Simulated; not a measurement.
# BiO (R3m): reference runs

Aim: a first look at BiO with PBEsol, on the cell as given and on a disturbed one.

Program: an electronic-structure code. These are calculated values, not measurements. Logs are shortened: lines on timing, memory, paths and dates and some standing lists are left out, and cuts for length are marked.

**1. Starting point**

Symmetry: R3m, No. 160, trigonal system. The conventional cell has a = 4.000 Å, b = 4.000 Å, c = 9.367 Å, α = 90.00°, β = 90.00°, γ = 120.00°. Bi (site symmetry 3m) has 4 O at 2.41 to 2.44 Å as nearest neighbours. Around O (site symmetry 3m) lie 4 Bi at 2.41 to 2.44 Å.

The cell comes from a database or a generator and needn't be the stable form of this composition.

**2. Single point, PBEsol**

Input file input.yaml:

```yaml
crystal:
  lattice:
    - [1.9998985427, 1.154641962, 3.1223286876]
    - [-1.9998985427, 1.154641962, 3.1223286876]
    - [0.0, -2.309283924, 3.1223286876]
  atoms:
    - { symbol: Bi, position: [0.007272, 0.007272, 0.007272] }
    - { symbol: O, position: [0.267728, 0.267728, 0.267728] }
kpoints:
  mp_grid: { grid: [8, 8, 8] }
scf:
  occupations: { method: fermi_dirac, width: 0.05 }
hamiltonian:
  xc: pbesol
  pseudopotentials: { kind: all_electron, lapw: { basis_error: 0.001 } }
output:
  forces: true
  stress: true
  eigenvalues: true
  populations: true
```

Potentials or basis: all-electron LAPW, scalar-relativistic.

On the command line:

```bash
> dft run input.yaml --threads 1 --pin off --max-ram 3072MiB --backend cpu --events-out ev --progress --plain --runs-dir out
```

Output:

```text
Warning: RAYON_NUM_THREADS=1 ignored (pool sized by the plan → 1); use --threads N
Bi: projections on atomic orbitals take those of the free atom 1s2 2s2 2p6 3s2 3p6 3d10 4s2 4p6 4d10 4f14 5s2 5p6 5d10 6s2 6p3, of charge +0.00 (hamiltonian.pseudopotentials.projection_atoms)
O: projections on atomic orbitals take those of the free atom 1s2 2s2 2p4, of charge +0.00 (hamiltonian.pseudopotentials.projection_atoms)
LAPW: plane waves up to 8.801 Å⁻¹, error target 1.0e-3 eV per atom; small_component_spin mean_spin; O in spheres of 1.064 Å, 6 of its electrons in bands, Dirac shells []; Bi in spheres of 1.344 Å, 47 of its electrons in bands, Dirac shells [] (how accurate: hamiltonian.pseudopotentials.lapw.basis_error, Limitations)
Engine: dft, aarch64-unknown-linux-gnu
Pseudopotentials: kind: all_electron
Pseudopotential: Bi, LAPW, valence charge 47, lapw/all_electron/scalar/gaussian/Bi, Koelling and Harmon's equation, gaussian nucleus
Pseudopotential: O, LAPW, valence charge 6, lapw/all_electron/scalar/gaussian/O, Koelling and Harmon's equation, gaussian nucleus
Functional definition: PBEsol
  exchange = pbesol_x
  correlation = pbesol_c
Crystal: 2 atoms, lattice volume = 43.260 Å³
Basis set: ecut = 295.12280806569566 eV, 513 PW (Γ), exchange–correlation at level 2
Bands: 32, of which v1, the nominal top of the filled ones, is band 27 counted from 1 (26 counted from 0)
Symmetry: 6 space group operations
Space group: R3m (ITA 160), of the structure as read, at distance tolerance 3.5e-5 Å
k-points: 65 of 512 (time reversal used)
Non-local potential: Bi, projectors of the file, none
Non-local potential: O, projectors of the file, none
Initial density: superposition of atomic densities (chi_scale 0.1, normalization cell, long waves kept (reshape's long-wave potential 0.00 eV rms))
Initial wavefunctions: plane waves of lowest kinetic energy (no species holds an atomic orbital)
Functional: x = pbesol(κ = 0.804, μ = 0.12345679012345678), c = pbesol(β = 0.046)
iter 1 solved again at ethr=8.04e-3 eV; its pass at ethr=1.00e-1 eV (dr2=4.26e0 eV) is discarded
SCF iter   1: F=—  HF=-587593.743399 eV  |F-HF|=—  |Δ(HF+E_count)|=         —  Δρ=7.70e-2  dr2=4.26e0  ethr=8.04e-3  ⟨swp⟩=2.0  Hψ=11823  notcnv=0
preconditioner: auto → LDOS  [metal: Δε(μ)=0.016 eV  Ē_g=21.494 eV  σ=0.050 eV  W_gap=0.08  n_scr=14 (ndim 8)  ℏωp=25.9 eV  f_vac=0.213  D(μ)=2.28/eV (n_scr^D=14)  β→1.0]
SCF iter   2: F=—  HF=-587591.973711 eV  |F-HF|=—  |Δ(HF+E_count)|=    1.77e0  Δρ=3.57e-2  dr2=1.03e0  ethr=8.04e-3  ⟨swp⟩=2.1  Hψ=5751  notcnv=0
iter 3 solved again at ethr=4.73e-5 eV; its pass at ethr=1.94e-3 eV (dr2=2.51e-2 eV) is discarded
SCF iter   3: F=—  HF=-587591.761802 eV  |F-HF|=—  |Δ(HF+E_count)|=   2.12e-1  Δρ=6.84e-3  dr2=2.50e-2  ethr=4.73e-5  ⟨swp⟩=2.0  Hψ=10599  notcnv=0
SCF iter   4: F=—  HF=-587591.771718 eV  |F-HF|=—  |Δ(HF+E_count)|=         —  Δρ=3.04e-3  dr2=6.03e-3  ethr=4.72e-5  ⟨swp⟩=3.0  Hψ=6622  notcnv=0
the basis was enlarged: its passes take 165.4 KiB over the memory plan, 1 of 1 planned eigensolver slots
SCF iter   5: F=—  HF=-587591.766408 eV  |F-HF|=—  |Δ(HF+E_count)|=   5.31e-3  Δρ=1.30e-3  dr2=1.02e-3  ethr=1.14e-5  ⟨swp⟩=2.0  Hψ=6010  notcnv=0
SCF iter   6: F=—  HF=-587591.766085 eV  |F-HF|=—  |Δ(HF+E_count)|=   3.23e-4  Δρ=6.37e-4  dr2=3.14e-4  ethr=1.92e-6  ⟨swp⟩=2.9  Hψ=6087  notcnv=0
SCF iter   7: F=—  HF=-587591.766151 eV  |F-HF|=—  |Δ(HF+E_count)|=   6.59e-5  Δρ=2.05e-4  dr2=3.49e-5  ethr=5.93e-7  ⟨swp⟩=2.7  Hψ=6029  notcnv=0
SCF iter   8: F=—  HF=-587591.766151 eV  |F-HF|=—  |Δ(HF+E_count)|=   4.02e-8  Δρ=3.69e-5  dr2=8.49e-7  ethr=6.59e-8  ⟨swp⟩=2.8  Hψ=6049  notcnv=0
SCF iter   9: F=—  HF=-587591.766151 eV  |F-HF|=—  |Δ(HF+E_count)|=   3.14e-9  Δρ=1.58e-5  dr2=1.39e-7  ethr=1.60e-9  ⟨swp⟩=3.0  Hψ=6125  notcnv=0
SCF iter  10: F=-587591.766151 eV  HF=-587591.766151 eV  |F-HF|=6.17e-9  |Δ(HF+E_count)|=   6.94e-8  Δρ=3.23e-6  dr2=3.33e-9  ethr=2.63e-10  ⟨swp⟩=3.0  Hψ=6219  notcnv=0
SCF 1 converged in 10 iterations: F = -587591.766151 eV  dr2 = 3.33e-9
SCF converged after 10 iterations
Free energy (F): -587591.766151 eV
Harris-Foulkes:  -587591.766151 eV  (|F-HF|=6.17e-9)
Internal energy: -587591.755250 eV  (E = F + TS)
E sigma→0 (E₀):  -587591.760701 eV
Entropy (-TS):   -0.010901 eV (-5.451 meV/atom)
Fermi energy:    12.796477 eV
--- Per-component energies (eV) ---
  E_band       = -6860.725907
  E_kinetic    = 679822.724183
  E_xc         = -10873.363501
  E_electrostatic = -1256541.115932  (all electrons and nuclei)
  E_smearing   = -0.010901  (= −TS)
  E_closure    = 0.000000  (closes the sum)
  E_atoms      = -587581.201183  (free atoms, spherical and without spin; not in F)
  Σ components = -587591.766151   (vs F -587591.766151, Δ=0.00e0)
  Basis errors (estimates in eV, not in F): energy 4.3e-4 per atom: plane waves 4.0e-4 (2.3e-4 summed), levels above the bands 4.3e-84, relativity 4.8e-8, radial functions 2.8e-5, core shells 1.6e-6; eigenvalues (radial functions only) 4.7e-6; not estimated: angular momenta, meshes, grids; target (lapw.basis_error) 1.0e-3; muffin-tin radii O 1.064 Å, Bi 1.344 Å
--- Forces (eV/Å), atoms counted from 1 ---
  atom   1  Bi     0.00000000    -0.00000000     0.03471832
  atom   2  O      0.00000000     0.00000000    -0.03473247
  max |Σ_I F_I| component: 1.42e-5 eV/Å
--- Stress (GPa, compression-positive) ---
       -2.946021      -0.000000      -0.000000
       -0.000000      -2.946021      -0.000000
       -0.000000       0.000000      -2.801197
  P = ⅓ Tr σ = -2.8977 GPa (-28.977 kbar)
--- Band table (eV; the first three rows and the last of 65) ---
  k-point 0: bands = ["-413.1120", "-413.1120", "-413.1068", "-413.1068", "-413.1027", "-141.3710", "-136.5291", "-136.5288", "-136.5262", "-136.5262", "-136.5219", "-136.5219", "-136.5198", "-79.5817", "-79.5817", "-79.5740", "-11.0006", "-11.0006", "-10.9831", "-10.9579", "-10.9579", "-6.7871", "2.4648", "8.4196", "8.4196", "8.6794", "14.8611", "14.8611", "15.1693", "18.0616", "22.6607", "22.6607"]
  k-point 1: bands = ["-413.1120", "-413.1120", "-413.1068", "-413.1068", "-413.1027", "-141.3710", "-136.5291", "-136.5288", "-136.5262", "-136.5262", "-136.5219", "-136.5219", "-136.5198", "-79.5817", "-79.5817", "-79.5740", "-11.0095", "-10.9967", "-10.9798", "-10.9578", "-10.9568", "-6.6948", "2.3072", "8.3340", "8.4402", "8.6015", "14.0330", "15.0003", "15.1923", "19.1886", "22.0660", "22.1760"]
  k-point 2: bands = ["-413.1120", "-413.1120", "-413.1068", "-413.1068", "-413.1027", "-141.3710", "-136.5291", "-136.5288", "-136.5262", "-136.5262", "-136.5219", "-136.5219", "-136.5198", "-79.5818", "-79.5817", "-79.5741", "-11.0325", "-10.9904", "-10.9763", "-10.9544", "-10.9480", "-6.4577", "1.9103", "8.1409", "8.3794", "8.4335", "13.1738", "15.2601", "15.2931", "19.7492", "21.6879", "22.3424"]
  k-point 64: bands = ["-413.1120", "-413.1120", "-413.1068", "-413.1068", "-413.1027", "-141.3710", "-136.5291", "-136.5288", "-136.5262", "-136.5262", "-136.5219", "-136.5219", "-136.5198", "-79.5817", "-79.5817", "-79.5743", "-11.0695", "-10.9893", "-10.9893", "-10.9293", "-10.9293", "-6.0372", "1.6933", "7.6230", "7.8862", "7.8862", "13.1988", "15.0590", "15.0590", "19.0435", "22.3842", "22.3842"]
--- Löwdin populations: 2 sites ---
  site symbol       q [e]
     0     Bi     82.1627
     1      O      8.7369
  spilling = 0.001103 (of n_electrons = 91.000000)
```

Wall time 51 s (1 thread of Arm Neoverse V1, shared host); peak memory 0.38 GiB.

What came out:

* Free energy: -587591.7662 eV
* Pressure: -2.9 GPa
* Largest force: 0.035 eV/Å
* Band gap on the k mesh: none (metal or under the smearing width)
* Loewdin charges: Bi +0.84; O -0.74 e

Forces in eV/Å, atoms in the order of the input:
```
Bi   0.000  0.000  0.035
O    0.000  0.000 -0.035
```

Stress tensor (GPa, compression positive):
```
-2.95  0.00  0.00
 0.00 -2.95  0.00
 0.00  0.00 -2.80
```

Caveat: the atomic charges don't sum to the cell's charge; spin-orbit coupling is left out, which moves the levels of the heavy elements; an odd number of electrons without spin polarisation forces a metal; a magnetic or distorted state may lie lower.

**3. Single point, PBEsol (atoms moved at random, drawn with an rms of 0.05 Å)**

Changes to input.yaml since step 2:

```diff
@@ -6,4 +6,4 @@
   atoms:
-    - { symbol: Bi, position: [0.007272, 0.007272, 0.007272] }
-    - { symbol: O, position: [0.267728, 0.267728, 0.267728] }
+    - { symbol: Bi, position: [0.012752, 0.01341, -0.003835] }
+    - { symbol: O, position: [0.269908, 0.273403, 0.260406] }
 kpoints:
```

Potentials or basis: all-electron LAPW, scalar-relativistic.

On the command line:

```bash
> dft run input.yaml --threads 1 --pin off --max-ram 3072MiB --backend cpu --events-out ev --progress --plain --runs-dir out
```

Output:

```text
Warning: RAYON_NUM_THREADS=1 ignored (pool sized by the plan → 1); use --threads N
Bi: projections on atomic orbitals take those of the free atom 1s2 2s2 2p6 3s2 3p6 3d10 4s2 4p6 4d10 4f14 5s2 5p6 5d10 6s2 6p3, of charge +0.00 (hamiltonian.pseudopotentials.projection_atoms)
O: projections on atomic orbitals take those of the free atom 1s2 2s2 2p4, of charge +0.00 (hamiltonian.pseudopotentials.projection_atoms)
LAPW: plane waves up to 8.853 Å⁻¹, error target 1.0e-3 eV per atom; small_component_spin mean_spin; O in spheres of 1.058 Å, 6 of its electrons in bands, Dirac shells []; Bi in spheres of 1.338 Å, 47 of its electrons in bands, Dirac shells [] (how accurate: hamiltonian.pseudopotentials.lapw.basis_error, Limitations)
[... 2 set-up lines as earlier in the session ...]
[... 59 lines left out ...]
  k-point 1: bands = ["-413.1120", "-413.1118", "-413.1071", "-413.1063", "-413.1026", "-141.3709", "-136.5290", "-136.5287", "-136.5261", "-136.5261", "-136.5221", "-136.5216", "-136.5197", "-79.5819", "-79.5813", "-79.5740", "-11.0108", "-10.9955", "-10.9796", "-10.9582", "-10.9564", "-6.6940", "2.3010", "8.3559", "8.4247", "8.6006", "14.0590", "14.9772", "15.1921", "19.1923", "22.0754", "22.1648"]
  k-point 2: bands = ["-413.1120", "-413.1118", "-413.1071", "-413.1063", "-413.1026", "-141.3709", "-136.5290", "-136.5287", "-136.5261", "-136.5261", "-136.5221", "-136.5216", "-136.5197", "-79.5819", "-79.5814", "-79.5740", "-11.0339", "-10.9893", "-10.9758", "-10.9546", "-10.9478", "-6.4542", "1.8891", "8.1611", "8.3800", "8.4358", "13.1914", "15.2561", "15.2886", "19.7555", "21.6750", "22.3270"]
  k-point 259: bands = ["-413.1120", "-413.1118", "-413.1071", "-413.1063", "-413.1026", "-141.3709", "-136.5290", "-136.5287", "-136.5261", "-136.5261", "-136.5221", "-136.5216", "-136.5197", "-79.5820", "-79.5814", "-79.5742", "-11.0696", "-10.9895", "-10.9891", "-10.9296", "-10.9289", "-6.0374", "1.6936", "7.6227", "7.8518", "7.9207", "13.1986", "14.9991", "15.1198", "19.0433", "22.3506", "22.4179"]
--- Löwdin populations: 2 sites ---
  site symbol       q [e]
     0     Bi     82.1627
     1      O      8.7369
  spilling = 0.001103 (of n_electrons = 91.000000)
```

Run time: 3.4 min. Hardware: 1 thread of Arm Neoverse V1, shared host; peak memory 0.83 GiB.

What came out:

```
Free energy            : -587591.7660 eV
Pressure               : -2.9 GPa
Largest force          : 0.038 eV/Å
Band gap on the k mesh : none (metal or under the smearing width)
Loewdin charges        : Bi +0.84; O -0.74 e
```

Forces on the atoms (eV/Å):
```
Bi  -0.006 -0.014  0.035
O    0.006  0.014 -0.035
```

Levels at points of the mesh, in eV from the Fermi level:
| k point | band 23 | band 24 | band 25 | band 26 | band 27 | band 28 | band 29 | band 30 |
| --- | --- | --- | --- | --- | --- | --- | --- | --- |
| (0.00, 0.00, 0.00) | -10.33 | -4.41 | -4.35 | -4.12 | 2.04 | 2.09 | 2.37 | 5.27 |
| (0.00, 0.00, -0.50) | -11.54 | -4.89 | -4.67 | -4.58 | 0.19 | 2.49 | 2.78 | 6.55 |
| (0.00, -0.50, 0.00) | -11.49 | -4.91 | -4.70 | -4.59 | 0.19 | 2.46 | 2.80 | 6.54 |
| (0.00, -0.50, -0.50) | -11.54 | -5.78 | -5.47 | -2.78 | -1.97 | 3.16 | 3.19 | 4.44 |
| (-0.50, 0.00, 0.00) | -11.46 | -4.92 | -4.72 | -4.60 | 0.18 | 2.45 | 2.81 | 6.54 |
| (-0.50, 0.00, -0.50) | -11.54 | -5.77 | -5.48 | -2.76 | -1.99 | 3.15 | 3.18 | 4.45 |
| (-0.50, -0.50, 0.00) | -11.54 | -5.75 | -5.49 | -2.73 | -2.02 | 3.14 | 3.18 | 4.46 |
| (-0.50, -0.50, -0.50) | -11.10 | -5.17 | -4.94 | -4.88 | 0.40 | 2.20 | 2.32 | 6.25 |

Caveat: the atomic charges don't sum to the cell's charge; spin-orbit coupling is left out, which moves the levels of the heavy elements; an odd number of electrons without spin polarisation forces a metal; a magnetic or distorted state may lie lower.
